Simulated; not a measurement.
**YbBi$_{2}$IO$_{4}$ in the program, settings compared**

Run with:

```bash
dft run input.yaml --threads 1 --pin off --max-ram 2560MiB --backend cpu --events-out ev --progress --plain --runs-dir out
```

Input:

```yaml
crystal:
  lattice:
    - [3.882368, 0.0, 0.0]
    - [0.0, 3.882368, 0.0]
    - [0.0, 0.0, 9.566155]
  atoms:
    - { symbol: I, position: [0.0, 0.0, 0.5] }
    - { symbol: Yb, position: [0.0, 0.0, 0.0] }
    - { symbol: Bi, position: [0.5, 0.5, 0.7429] }
    - { symbol: Bi, position: [0.5, 0.5, 0.2571] }
    - { symbol: O, position: [0.5, 0.0, 0.862] }
    - { symbol: O, position: [0.0, 0.5, 0.862] }
    - { symbol: O, position: [0.5, 0.0, 0.138] }
    - { symbol: O, position: [0.0, 0.5, 0.138] }
  symmetry: { tolerance: 0.0003 }
kpoints:
  mp_grid: { grid: [5, 5, 2], shift: [0, 0, 0] }
magnetization:
  spin_polarized: false
scf:
  occupations: { method: fermi_dirac }
hamiltonian:
  pseudopotentials: { kind: paw }
  xc: pbe
basis:
  ecutwfc: 420
output:
  forces: true
  stress: true
  eigenvalues: true
  write_density: true
  write_potential: true
  elf: true
  volumetric_format: npy
relax:
  max_steps: 40
  cell: {}
```

Origin of the cell: a database entry, scaled a little.

The smearing width isn't typed, so it takes its default of 0.1 eV.

Output of this run (shortened):

```
SCF iter   1: F=—  HF=-48374.382078 eV  Δρ=2.40e-3  dr2=3.85e-3  defer=1
SCF iter   2: F=—  HF=-48374.381450 eV  Δρ=1.19e-3  dr2=7.21e-4  defer=2
SCF iter   3: F=—  HF=-48374.385036 eV  Δρ=3.92e-3  dr2=1.56e-2  defer=2  recentre
SCF iter   4: F=—  HF=-48374.381024 eV  Δρ=1.24e-3  dr2=2.36e-3  defer=2
SCF iter   5: F=—  HF=-48374.381071 eV  Δρ=1.33e-3  dr2=2.65e-3  defer=2
SCF iter   6: F=—  HF=-48374.380855 eV  Δρ=5.16e-4  dr2=3.95e-4  defer=2
SCF iter   7: F=—  HF=-48374.380828 eV  Δρ=1.98e-4  dr2=6.27e-5  defer=2
SCF iter   8: F=—  HF=-48374.380755 eV  Δρ=8.14e-5  dr2=8.35e-6  defer=2
SCF iter   9: F=—  HF=-48374.380754 eV  Δρ=3.31e-5  dr2=1.51e-6  defer=2
SCF iter  10: F=—  HF=-48374.380754 eV  Δρ=1.84e-5  dr2=4.25e-7  defer=2
SCF iter  11: F=-48374.380754 eV  HF=-48374.380754 eV  Δρ=4.24e-6  dr2=2.29e-8
relax step   1: F+E_penalty+E_count = -48374.380754 eV  Δ(F+E_penalty+E_count) = +0.000e0 eV  max|allowed force component| = 5.404e-1 eV/Å  Δτ_max = 0.0000 Å  P = +3.638 GPa  Ω = 144.189 Å³ […]
relax step   2: F+E_penalty+E_count = -48374.462397 eV  Δ(F+E_penalty+E_count) = -8.164e-2 eV  max|allowed force component| = 2.108e-1 eV/Å  Δτ_max = 0.0517 Å  P = -0.870 GPa  Ω = 152.450 Å³ […]
relax step   3: F+E_penalty+E_count = -48374.478453 eV  Δ(F+E_penalty+E_count) = -1.606e-2 eV  max|allowed force component| = 3.235e-3 eV/Å  Δτ_max = 0.0245 Å  P = -0.162 GPa  Ω = 151.516 Å³ […]
relax step   4: F+E_penalty+E_count = -48374.479288 eV  Δ(F+E_penalty+E_count) = -8.352e-4 eV  max|allowed force component| = 2.661e-2 eV/Å  Δτ_max = 0.0026 Å  P = +0.040 GPa  Ω = 151.168 Å³ […]
relax step   5: F+E_penalty+E_count = -48374.479306 eV  Δ(F+E_penalty+E_count) = -1.786e-5 eV  max|allowed force component| = 5.239e-2 eV/Å  Δτ_max = 0.0046 Å  P = +0.214 GPa  Ω = 151.107 Å³ […]
relax step   6: F+E_penalty+E_count = -48374.479251 eV  Δ(F+E_penalty+E_count) = +3.755e-5 eV  max|allowed force component| = 7.324e-3 eV/Å  Δτ_max = 0.0023 Å  P = +0.023 GPa  Ω = 151.268 Å³ […]
relax step   7: F+E_penalty+E_count = -48374.499455 eV  Δ(F+E_penalty+E_count) = -2.020e-2 eV  max|allowed force component| = 7.920e-3 eV/Å  Δτ_max = 0.0000 Å  P = +0.229 GPa  Ω = 151.268 Å³  stress off target by 2.40e-1 GPa […]
relax step   8: F+E_penalty+E_count = -48374.498846 eV  Δ(F+E_penalty+E_count) = +6.095e-4 eV  max|allowed force component| = 2.073e-3 eV/Å  Δτ_max = 0.0067 Å  P = +0.059 GPa  Ω = 151.836 Å³ […]
relax step   9: F+E_penalty+E_count = -48374.498430 eV  Δ(F+E_penalty+E_count) = +4.160e-4 eV  max|allowed force component| = 1.033e-3 eV/Å  Δτ_max = 0.0031 Å  P = +0.009 GPa  Ω = 152.072 Å³ […]
relax step  10: F+E_penalty+E_count = -48374.500121 eV  Δ(F+E_penalty+E_count) = -1.691e-3 eV  max|allowed force component| = 1.206e-3 eV/Å  Δτ_max = 0.0000 Å  P = +0.017 GPa  Ω = 152.072 Å³  stress off target by 4.45e-2 GPa […]
SCF 10 converged in 9 iterations: F = -48374.500121 eV  dr2 = 4.82e-11
basis re-selected at this cell: Δ(F+E_penalty+E_count) = -1.691e-3 eV, ΔP = +0.008 GPa vs the last step (what re-selecting the basis moved, of the pressure what is left beyond the Pulay corre […]
SCF converged after 9 iterations
Free energy (F): -48374.500121 eV
Harris-Foulkes:  -48374.500121 eV  (|F-HF|=3.64e-11)
Internal energy: -48374.222158 eV  (E = F + TS)
E sigma→0 (E₀):  -48374.361139 eV
Entropy (-TS):   -0.277963 eV (-34.745 meV/atom)
Fermi energy:    9.542358 eV
--- Per-component energies (eV) ---
  E_band       = -498.027865
  E_kinetic    = 1855.236256
  E_local      = -14302.341102  (includes V_loc(G=0)·N_el)
  E_nonlocal   = 1746.940073
  E_hartree    = 6096.333901
  E_xc         = -896.226433
  E_vxc        = -1006.134252  (∫ρ·V_xc dr)
  E_paw        = -34109.875276  (= ΣΔE_a)
  E_vpaw       = -984.404775  (= ΣTr[D̂ρ^β])
  E_aug_tail   = 0.008882  (compensation charges beyond the density's cutoff)
  E_ewald      = -8764.298459
  E_smearing   = -0.277963  (= −TS)
  Σ components = -48374.500121   (vs F -48374.500121, Δ=0.00e0)
--- Forces (eV/Å), atoms counted from 1 ---
  atom   1  I     -0.000000     0.000000     0.000000
  atom   2  Yb    -0.000000     0.000000     0.000000
  atom   3  Bi    -0.000000     0.000000     0.001206
  atom   4  Bi     0.000000    -0.000000    -0.001206
  atom   5  O      0.000000    -0.000000    -0.000393
  atom   6  O     -0.000000     0.000000    -0.000393
  atom   7  O     -0.000000     0.000000     0.000393
  atom   8  O      0.000000    -0.000000     0.000393
  max |Σ_I F_I| component: 2.17e-19 eV/Å
--- Stress (GPa, compression-positive) ---
        0.003020      -0.000000      -0.000000
       -0.000000       0.003020      -0.000000
       -0.000000      -0.000000       0.044539
  P = ⅓ Tr σ = 0.0169 GPa (0.169 kbar)
--- Relaxed structure (8 steps of the walk, 7 accepted, 2 SCFs on fresh bases) ---
  F+E_penalty+E_count = -48374.500121 eV   max|allowed force component| = 1.206e-3 eV/Å   (the final SCF, on the basis selected at the relaxed cell)
  cell:  # Å, volume = 152.0716 Å³
    - [3.931204, 0.0, 0.0]
    - [0.0, 3.931204, 0.0]
    - [0.0, 0.0, 9.840042]
  atoms:
    - { symbol: I, position: [0.0, 0.0, 0.5] }
    - { symbol: Yb, position: [0.0, 0.0, 0.0] }
    - { symbol: Bi, position: [0.500000, 0.500000, 0.747997] }
    - { symbol: Bi, position: [0.500000, 0.500000, 0.252003] }
    - { symbol: O, position: [0.500000, 0.0, 0.859677] }
    - { symbol: O, position: [0.0, 0.500000, 0.859677] }
    - { symbol: O, position: [0.500000, 0.0, 0.140323] }
    - { symbol: O, position: [0.0, 0.500000, 0.140323] }
```

The same input was run again with these changes:

1. `scf.occupations.method` fermi_dirac → methfessel_paxton; `scf.occupations.width` default → 0.15; `scf.lower_state_search` default → light
2. `scf.eigensolver.kind` default → davidson
3. `scf.mixing.algorithm` default → broyden; `scf.mixing.beta` default → 0.05; `hamiltonian.hubbard` default → { sites: [{ species: Yb, l: f, u_eff: 5.0 }], double_counting: fll }
4. `kpoints.mp_grid.grid` [5, 5, 2] → [1, 1, 1]; `scf.max_iter` default → 100

```json
{"run": "base", "end": "converged", "SCF iterations": "104", "volume (Å³/atom)": "19.01", "max force component (eV/Å)": "0.001", "moment (μB)": "–", "ΔE(σ→0) (meV/atom)": "0"}
{"run": "1", "end": "converged", "SCF iterations": "143", "volume (Å³/atom)": "18.88", "max force component (eV/Å)": "0.009", "moment (μB)": "–", "ΔE(σ→0) (meV/atom)": "5.85"}
{"run": "2", "end": "converged", "SCF iterations": "110", "volume (Å³/atom)": "19.01", "max force component (eV/Å)": "0.001", "moment (μB)": "–", "ΔE(σ→0) (meV/atom)": "0.00"}
{"run": "3", "end": "converged", "SCF iterations": "232", "volume (Å³/atom)": "19.29", "max force component (eV/Å)": "0.002", "moment (μB)": "–", "ΔE(σ→0) (meV/atom)": "–"}
{"run": "4", "end": "converged", "SCF iterations": "417", "volume (Å³/atom)": "26.14", "max force component (eV/Å)": "0.006", "moment (μB)": "–", "ΔE(σ→0) (meV/atom)": "-396.39"}
```

Energies are compared only where functional, datasets, charge and starting cell are the same.

Run 4 relaxed to another structure than the base run, so its differences aren't those of the setting alone.

Not properties of the system: run 4 (one k-point for a small cell).

Caveats of the base run: f shells without a U or exact exchange are poorly placed; no spin polarisation, so a magnetic state may lie lower; no spin-orbit coupling, though heavy elements are present; the k mesh is coarse if the cell is a metal; the relaxation held the start's symmetry, so the end may be a saddle point.

The base run took 100 s on 1 thread of Arm Neoverse V2, on a shared host, peak memory 0.49 GiB, from the program's own first density.
